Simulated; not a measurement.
Crystal: PIr2.

```
Ir P
1.0
     0.00000    2.76750    2.76750
     2.76750    0.00000    2.76750
     2.76750    2.76750    0.00000
Ir P
2 1
Direct
  0.75000 0.75000 0.75000
  0.25000 0.25000 0.25000
  0.00000 0.00000 0.00000
```

Program: an electronic-structure code. Alike in all runs: task single point; potentials or basis built-in PAW; cell as given; cutoff (eV) 420.

Q: Order these runs on this cell by their pressure, lowest first.
A. level RPBE; spin SOC, no magnetisation; k mesh 6 × 6 × 6; smearing fermi-dirac 0.05 eV
B. level PBEsol; spin off; k mesh 8 × 8 × 8; smearing gaussian 0.05 eV
C. level revPBE+U; spin off; U Ir d U = 4.3 eV; k mesh 8 × 8 × 8; smearing gaussian 0.05 eV; hubbard projectors ortho-atomic (the default); double counting fll (the default)

A: B (-0.3 GPa), C (8.8 GPa), A (11.9 GPa).

Caveats: the PAW data sets come from PBE, with cores solved anew for the run's functional, which leaves a small shift of forces and pressure; U without spin polarisation on a metal has little footing (some runs); the U is typed as a test and isn't derived for this compound (some runs).

Runs at the PBE level aren't shown here.

Wall time of the runs with 3 atoms in the input: PBEsol single point, 0.7 s; revPBE+U single point, 1.4 s; RPBE single point with spin-orbit coupling, 2.8 s. They ran on 2 threads of Intel Xeon Platinum 8488C (Sapphire Rapids). The times give a sense of scale, and aren't a controlled comparison. The hosts were shared, and the program was a development build.
